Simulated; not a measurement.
**CrSe2 under changes of volume**

One of the cells (20.744 Å³/atom); the others are scaled copies at fixed shape and fractional positions:

```
CELL_PARAMETERS angstrom
3.52807 0.00000 0.00000
-1.76403 3.05539 0.00000
0.00000 0.00000 5.77303
ATOMIC_POSITIONS crystal
Se 0.33333 0.66667 0.24715
Se 0.66667 0.33333 0.75285
Cr 0.00000 0.00000 0.00000
```

The cell comes from a database or a generator and needn't be the stable form of this composition.

- Program: an electronic-structure code
- Functional: PBE
- Potentials or basis: built-in PAW
- Cutoff: 420 eV (not typed: the program's choice for these potentials)
- k mesh: 9 × 9 × 5
- Occupations: fermi-dirac, width 0.05 eV
- Spin: collinear spin, ferromagnetic start
- Starting moments: [0.0, 0.0, 3.0] μB

```csv
volume (Å³/atom),energy over the lowest point (meV/atom),pressure (GPa),moment (μB per cell),largest force (eV/Å)
19.499,?,?,?,?
19.914,10.49,3.9,2.17,0.487
20.329,2.96,2.0,2.18,0.290
20.744,0.00,0.4,2.19,0.107
21.159,1.13,-1.1,2.20,0.062
21.573,5.94,-2.5,2.21,0.218
21.988,14.04,-3.7,2.22,0.362
```

Task: What does the run at 19.499 Å³/atom give?

Result: Energy over the lowest point 23.10 meV/atom; pressure 6.0 GPa; moment 2.16 μB per cell; largest force 0.700 eV/Å.

Worked out: A Birch-Murnaghan fit of order 3 (a polynomial in V^(-2/3)) to the other rows has its minimum at 20.83 Å³/atom with B0 = V·E''(V) = 78 GPa and B' = 4.5 at fixed shape and positions, which overstates the stiffness. It gives 23.12 meV/atom at 19.499 Å³/atom, against the run's 23.10, and -dE/dV = 5.9 GPa, against 6.0. A straight line through the other rows of the moment, of slope 0.0241 μB per Å³/atom, extrapolates to 2.16 μB, against the run's 2.16.

Energies are extrapolated to zero smearing.

Caveats: this functional lacks dispersion, which binds the layers, so the pressure and a relaxed spacing across them are unreliable; a cell with one magnetic atom can't hold antiferromagnetic order, which such compounds often take.

Time and hardware: 7 timed runs behind this (PBE single point; inputs of 3 atoms) took 12 to 17 s of wall time each (median 12 s), on one thread of Intel Xeon at 2.3 GHz. Launch command: `dft run input.yaml --threads 1 --pin off --max-ram 3584MiB --backend cpu --events-out ev --progress --plain --runs-dir out`. The hosts were shared, so the times are rough. The program was a development build.
